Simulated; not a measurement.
# MoP₂: moving Mo off its site

MoP₂, Cmc2_1, a = 3.124 Å, b = 11.139 Å, c = 4.953 Å. The structure is a Materials Project entry; whether it is the stable form wasn't checked. The program: PBEsol, PAW, 420 eV, Γ-centred 16×16×10 mesh on 6 atoms, Gaussian smearing 0.15 eV; no spin polarisation.

```xyz
6
Lattice="1.5620 -5.5697 0.0000 1.5620 5.5697 0.0000 0.0000 0.0000 4.9532" Properties=species:S:1:pos:R:3 pbc="T T T"
Mo    1.5620   -4.5313    2.4651
Mo    1.5620    4.5313    4.9418
P     1.5620   -0.7786    1.8818
P     1.5620    0.7786    4.3584
P     1.5620    2.2635    0.9778
P     1.5620   -2.2635    3.4544
```

Atom 1 (Mo) moves by x along the unit vector (-0.633, -0.737, -0.237), with its periodic images; all else is held. y is the free energy of the cell over the start, F the force along the path summed over the moved atoms.

| x (Å) | y (meV) | F (eV/Å) |
| --- | --- | --- |
| -0.600 | ? | ? |
| -0.400 | 1347.7 | 6.63 |
| -0.200 | 346.8 | 3.40 |
| 0.000 | 0.0 | -0.01 |
| 0.400 | 1758.5 | -9.79 |
| 0.600 | 4524.0 | -18.68 |

Task: Fit y = c2 x² + c3 x³ + c4 x⁴ to the energies of the other rows, give the force constant, and predict energy and force of the missing row.

Result: Least squares on the rows shown. y = 8976.4 x² + 3214.1 x³ + 4613.0 x⁴. The force constant is 2 c2 = 18.0 eV/Å² (for all images moving together, not for a lone atom). The force −dy/dx at the missing row is 11.29 eV/Å (computed 9.95). At x = -0.600 the fit asked for gives 3135.1 meV. The run gave 3006.8 meV, so the fit is 128.3 meV too high, 2.8 % of the span of the series, against an rms of 3.2 meV on the fitted rows. The row lies outside the fitted range. With a term in x⁵ added, a fit to the same known rows (none to spare) predicts 2988.6 meV, so most of the miss is curvature that the known rows already hold.

Cost: 6 runs of about 8.2 core-minutes in all, on AMD EPYC 9R45 (Zen 5) (shared hosts).